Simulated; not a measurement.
CeIn5Ir:

```
CELL_PARAMETERS angstrom
4.70368 0.00000 0.00000
0.00000 4.70368 0.00000
0.00000 0.00000 7.51787
ATOMIC_POSITIONS crystal
Ir 0.00000 0.00000 0.50000
Ce 0.00000 0.00000 0.00000
In 0.50000 0.00000 0.30384
In 0.00000 0.50000 0.30384
In 0.50000 0.50000 0.00000
In 0.00000 0.50000 0.69616
In 0.50000 0.00000 0.69616
```

The cell is a database's computed one.

Alike in all runs: program unnamed; functional PBE; potentials or basis built-in PAW; cutoff 420 eV (not typed: the program's choice for these potentials); k mesh 6 × 6 × 4; occupations fermi-dirac, width 0.05 eV.

Starts and where they ended:

| start | free energy over the lowest (meV/atom) | net moment (μB) | site or absolute moments (μB) | gap |
| --- | --- | --- | --- | --- |
| no spin polarisation | 2.4 | - | - | none (metal or under the smearing width) |
| collinear spin, antiferromagnetic start of up to 1 μB | 0.0 | -0.83 | Ir +0.01; Ce -0.69; In -0.00, -0.02 | none (metal or under the smearing width) |
| collinear spin, random start of up to 0.38 μB | 0.0 | 0.83 | Ir -0.01; Ce +0.69; In +0.00, +0.02 | none (metal or under the smearing width) |
| collinear spin, ferromagnetic start of up to 1 μB | 0.0 | 0.83 | Ir -0.01; Ce +0.69; In +0.00, +0.02 | none (metal or under the smearing width) |
| collinear spin, ferrimagnetic start of up to 0.6 μB | 0.0 | -0.83 | Ir +0.01; Ce -0.69; In -0.00, -0.02 | none (metal or under the smearing width) |

Allowing spin polarisation gains 2 meV/atom. A still lower state may exist.

Caveats: without U or exact exchange the f levels are misplaced, which can close gaps and shift moments and volumes; the magnetic or orbital state may not be the lowest (some runs); the starting moments weren't kept (some runs).

Run times: 5 timed runs behind this (PBE single point; inputs of 7 atoms) took 7.5 to 23 s of wall time each (median 23 s), on 4 threads of Arm Neoverse V1. Launch command: `dft run input.yaml --threads 4 --pin off --max-ram 11264MiB --backend cpu --events-out ev --progress --plain --runs-dir out`. The hosts were shared with other jobs. The program was a development build.
